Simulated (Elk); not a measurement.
A series in volume scale on AgCl

All results are calculated (Elk 11.2.3 patched). All-electron APW+lo DFT of a crystal at fixed atoms, scaled to volume_scale times the given cell; pressure positive in compression, energy less spherical unpolarised free atoms, largest_vzz the field gradient of largest size among the nuclei.

The cell before it is scaled or strained (space group P2_1/m, No. 11):
```
CELL_PARAMETERS angstrom
3.92690 0.00000 0.00000
0.00000 4.00300 0.00000
-0.54920 0.00000 5.57240
ATOMIC_POSITIONS crystal
Ag 0.18402 0.25000 0.21808
Ag 0.81598 0.75000 0.78192
Cl 0.70766 0.75000 0.26256
Cl 0.29234 0.25000 0.73744
```

Settings of every row: method all-electron APW+lo; functional PBE; relativity scalar; k mesh 6x6x5; filling fermi-dirac; smearing width 0.0136 eV; radius times cutoff 8; density cutoff 16 1/bohr; wave l max 10; potential l max 7; inner l max 3; radial mesh scale 2; empty states per atom 8; radial step 4; loop limit 120; point nuclei yes; added local orbitals Cl d.

Atom:
```
element  start moment (sign of the seed field)  sphere radius (Å)
     Ag                                      0             1.3759
     Ag                                      0             1.3759
     Cl                                      0             1.1642
     Cl                                      0             1.1642
```

Limits: field gradient without spin-orbit coupling on heavy atoms; the cell comes from a prototype or a list of computed structures and needn't be the stable phase.

```
row  volume scale  V (Å³/atom)  largest V_zz (1e21 V/m^2)
  1          0.94       20.585                     -2.868
  2          0.96       21.023                     -2.847
  3          0.98       21.461                     -2.827
  4          0.99        21.68                          ?
  5             1       21.899                     -2.808
  6          1.01       22.118                       -2.8
  7          1.02       22.337                     -2.791
  8          1.04       22.775                     -2.774
  9          1.06       23.213                     -2.757
```

Question: what largest V_zz should row 4 give?

Worked fit of largest V_zz. Take t = volume scale − 1. The shown rows have t = -0.06, -0.04, -0.02, 0, 0.01, 0.02, 0.04, 0.06. Least squares give largest V_zz = −2.8086 + 0.919 × t − 1.11 × t² 1e21 V/m^2; a straight line predicts inner rows, each left out in turn, worse (root mean square 0.0014 against 0.00056 1e21 V/m^2). The rows lie off it by 0.000, 0.000, 0.000, 0.001, 0.000, 0.000, 0.000, 0.000. The withheld row has t = -0.01, so the fit gives −2.8086 + 0.919 × (-0.01) − 1.11 × (-0.01)² = -2.818 1e21 V/m^2.

The calculation gave -2.818 1e21 V/m^2. The fit meets it to the printed digit.

Cost: 9 timed runs behind this (inputs of 4 atoms) took 78 s to 4 min of wall time each (median 2 min), on one thread of various AMD EPYC, Arm Neoverse and Intel Xeon processors. Launch command: `OMP_NUM_THREADS=1 elk`. The hosts were shared with other jobs, which can slow a run.
